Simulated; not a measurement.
# SrMg$_{3}$: what symmetry allows forces and stress to be

```
Sr Mg
1.0
     3.65615    0.00000    0.00000
    -1.82808    3.16632    0.00000
     0.00000    0.00000   11.04646
Sr Mg
1 3
Direct
  0.66667 0.33333 0.51760
  0.66667 0.33333 0.98422
  0.00000 0.00000 0.23705
  0.00000 0.00000 0.76113
```

The calculation used DFT PBEsol, scalar-relativistic, plane waves, PAW.

Plane waves to 420 eV, a k mesh through Γ of 12×12×4 on the computed 4-atom cell and Gaussian smearing (0.10 eV); no spin polarisation.

This distorted cell has space group P3m1, with 6 operations.

Problem. Without a calculation: in which directions can each atom feel a force?

Solution. A force must be left unchanged by every operation that keeps its atom in place, so it lies in the space that those operations leave fixed. Atoms that the group maps onto each other feel forces of one size.
```tsv
atom	site symmetry	operations at the site	equivalent to atom	allowed force (Cartesian)
Sr1	3m.	6	1	along (0.00, 0.00, 1.00)
Mg2	3m.	6	2	along (0.00, 0.00, 1.00)
Mg3	3m.	6	3	along (0.00, 0.00, 1.00)
Mg4	3m.	6	4	along (0.00, 0.00, 1.00)
```

That leaves 4 independent force components of 12, tied by 1 condition that the forces sum to zero, so 3 remain. A relaxation in this cell that keeps the symmetry moves the atoms in these directions alone.

Problem. And the stress tensor?

Solution. It must be invariant under the point group, which leaves 2 independent components: yz, xz, xy vanish; xx = yy.

Problem. Do the computed values obey this?

Solution. Yes. Forces (eV/Å):
```
Sr1  0.000  0.000 -0.519
Mg2  0.000  0.000  0.243
Mg3  0.000  0.000 -0.173
Mg4  0.000  0.000  0.450
```

Stress (GPa, compression positive, xx yy zz yz xz xy): -1.38 -1.38 -1.27 0.00 0.00 0.00. The program imposes the same operations on density, forces and stress, so this confirms the analysis and is no independent test of the calculation.

The PBEsol single point behind this (4 atoms in its input) took 5.8 s (wall time) on one thread (processor not recorded). Launch command: `dft run input.yaml --threads 1 --pin off --max-ram 1331MiB --backend cpu --events-out ev --progress --plain --runs-dir out`. The program was a development build.
